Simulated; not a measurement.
# SrGaSnH: single point with PBE

SrGaSnH:

```
Sn Sr Ga H
1.0
     4.48290    0.00000    0.00000
    -2.24145    3.88231    0.00000
     0.00000    0.00000    5.19120
Sn Sr Ga H
1 1 1 1
Direct
  0.33038 0.68411 0.45537
  0.00016 0.99438 0.00449
  0.65235 0.33091 0.59838
  0.65986 0.34031 0.93270
```

The cell isn't the ideal one: atoms moved at random, drawn with an rms of 0.05 Å.

| Property | Result |
| --- | --- |
| Program | unnamed code |
| Task | single point |
| Functional | PBE |
| Potentials or basis | built-in PAW |
| Cutoff | 420 eV (not typed: the program's choice for these potentials) |
| k mesh | 7 × 7 × 5 |
| Occupations | fermi-dirac, width 0.05 eV |
| Spin | no spin polarisation |

```
Pressure               : 0.2 GPa
Largest force          : 0.616 eV/Å
Band gap on the k mesh : 0.32 eV, indirect (least direct gap 0.51 eV)
```

Forces in eV/Å, atoms in the order of the input:
```
Sn   0.032 -0.610 -0.078
Sr  -0.152  0.101 -0.055
Ga   0.099  0.528  0.058
H    0.022 -0.019  0.075
```

Stress tensor (GPa, compression positive):
```
-0.31  0.01 -0.01
 0.01  0.86  0.51
-0.01  0.51  0.11
```

Levels at points of the mesh, in eV from the valence-band top:
```
           k point  band 15  band 16  band 17  band 18  band 19  band 20  band 21  band 22  band 23
(0.00, 0.00, 0.00)    -9.86    -4.94    -1.97    -0.78    -0.51     0.57     2.64     3.04     3.28
```

Wall time 22 s on 2 threads of Intel(R) Xeon(R) Processor @ 2.70GHz (shared host), peak memory 0.52 GiB.

Caveat: odd divisions of the mesh miss points on the zone boundary, where band edges often lie, so the gap on the mesh can be too wide; spin-orbit coupling is left out, which moves the levels of the heavy elements. A k mesh can miss the band edges.
